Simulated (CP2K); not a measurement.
**TaRu under changes of volume**

One of the cells (16.185 Å³/atom); the others are scaled copies at fixed shape and fractional positions:

```
CELL_PARAMETERS angstrom
3.18700 0.00000 0.00000
0.00000 3.18700 0.00000
0.00000 0.00000 3.18700
ATOMIC_POSITIONS crystal
Ta 0.50000 0.50000 0.50000
Ru 0.00000 0.00000 0.00000
```

- Program: CP2K 2026.2
- Functional: PBE
- Potentials or basis: POTENTIAL_UZH Ta GTH-PBE-q13, Ru GTH-PBE-q16; TZVP-MOLOPT-PBE-GTH basis
- Density cutoff: 6123 eV
- k mesh: 8 × 8 × 8
- Occupations: fermi-dirac, width 0.05 eV
- Spin: no spin polarisation

```tsv
volume (Å³/atom)	energy over the lowest point (meV/atom)	pressure (GPa)
15.214	?	?
15.538	8.99	7.4
15.861	0.00	1.8
16.185	1.69	-3.2
16.509	12.96	-7.7
16.833	32.79	-11.7
17.156	60.30	-15.3
```

Q: What does the run at 15.214 Å³/atom give?

A: Energy over the lowest point 29.89 meV/atom; pressure 13.6 GPa.

Worked out: A Birch-Murnaghan fit of order 3 (a polynomial in V^(-2/3)) to the other rows has its minimum at 15.97 Å³/atom with B0 = V·E''(V) = 251 GPa and B' = 4.4. It gives 29.89 meV/atom at 15.214 Å³/atom, against the run's 29.89, and -dE/dV = 13.5 GPa, against 13.6.

Energies are extrapolated to zero smearing.

Caveats: the basis of atomic orbitals isn't converged, which shifts pressures, moduli and gaps.

Run times: 7 timed runs behind this (PBE single point; inputs of 2 atoms) took 60 s to 1.7 min of wall time each (median 70 s), on one thread of Arm Neoverse V1. Launch command: `OMP_NUM_THREADS=1 cp2k.psmp -i taru_eos.inp -o taru_eos.out`. The hosts were shared, so the times are rough.
